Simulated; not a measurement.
Debugging a scan of frozen spin spirals of MnAu, space group P4/mmm (the Python package of the program (0.2.0)).

`spiral.py`
```python
from dataclasses import dataclass

import dft
import numpy as np


@dataclass
class Options:
    functional: str = "pbesol"
    cutoff_ev: int = 450
    mesh: tuple[int, ...] = (7, 7, 6)
    filling: str = "gaussian"


cfg = Options()


def main() -> None:
    mnau = (
        dft.Lattice.of((3.188725, 0.0, 0.0), (0.0, 3.188725, 0.0), (0.0, 0.0, 3.309863))
        .atom("D", (0.5, 0.5, 0.5), moment=4, axis=(1, 0, 0))
        .atom("Au", (0.0, 0.0, 0.0))
    )
    model = (
        mnau.calculation()
        .functional(cfg.functional)
        .basis(cfg.cutoff_ev)
        .kpoints(*cfg.mesh)
        .occupations(cfg.filling)
        .spin("noncollinear")
    )
    rows = []
    for q in [0, 0.05, 0.1, 0.2]:
        summary = model.spin_spiral(tuple(q * np.eye(3)[2])).run(threads=1, pin="off").report
        rows.append((q, summary["free_energy_ev"], float(np.linalg.norm(summary["site_moments_nc_mub"], axis=1).max()), summary["n_kpoints"]))
    rows = [(q, 1000 * (e - rows[0][1]), m, nk) for q, e, m, nk in rows]
    for row in rows:
        print("; ".join(f"{name} = {round(v, 4) if isinstance(v, float) else v}" for name, v in zip(["q", "F - F(q=0) meV", "largest moment muB", "k-points"], row)))


if __name__ == "__main__":
    main()
```

```console
$ python spiral.py
Traceback (most recent call last):
  File "spiral.py", line 42, in <module>
    main()
    ~~~~^^
  File "spiral.py", line 21, in main
    .atom("D", (0.5, 0.5, 0.5), moment=4, axis=(1, 0, 0))
     ~~~~^^^^^^^^^^^^^^^^^^^^^^^^^^^^^^^^^^^^^^^^^^^^^^^^
  ...
dft.errors.InputError: .atom('D'): `D` is not an element symbol (H … Og, case-exact)
$ echo $?
1
```
(Library frames cut from the traceback.)

Find the fault and give the corrected script.

The fault: the element symbol isn't valid. The correction:

```diff
--- before
+++ after
@@ -20,3 +20,3 @@
         dft.Lattice.of((3.188725, 0.0, 0.0), (0.0, 3.188725, 0.0), (0.0, 0.0, 3.309863))
-        .atom("D", (0.5, 0.5, 0.5), moment=4, axis=(1, 0, 0))
+        .atom("Mn", (0.5, 0.5, 0.5), moment=4, axis=(1, 0, 0))
         .atom("Au", (0.0, 0.0, 0.0))
```

With that change:

```console
$ python spiral.py
q = 0; F - F(q=0) meV = 0.0; largest moment muB = 3.9485; k-points = 40
q = 0.05; F - F(q=0) meV = -3.4083; largest moment muB = 3.9512; k-points = 40
q = 0.1; F - F(q=0) meV = -12.9022; largest moment muB = 3.9597; k-points = 40
q = 0.2; F - F(q=0) meV = -39.6867; largest moment muB = 3.9564; k-points = 40
```

What to keep in mind:
- Total energies depend on the potentials; only differences at equal settings carry meaning. A total without «per atom» is that of the whole cell that was run.
- Other magnetic orders than the one started from may lie lower.
- For a metal this k-point mesh is coarse: on a finer one energies can move by several to tens of meV an atom and pressures by half a GPa or more, differences at one mesh by less.
- Spin-orbit coupling, which matters for elements this heavy, is left out.
- The structure comes from a database of computed cells and needn't be a stable or known phase.
- Spirals without spin-orbit coupling; moments are free to shrink along the scan.
- Timing: 60 s on 1 thread of Intel(R) Xeon(R) 6975P-C (Granite Rapids), with other jobs on the host, peak memory 0.5 GiB.
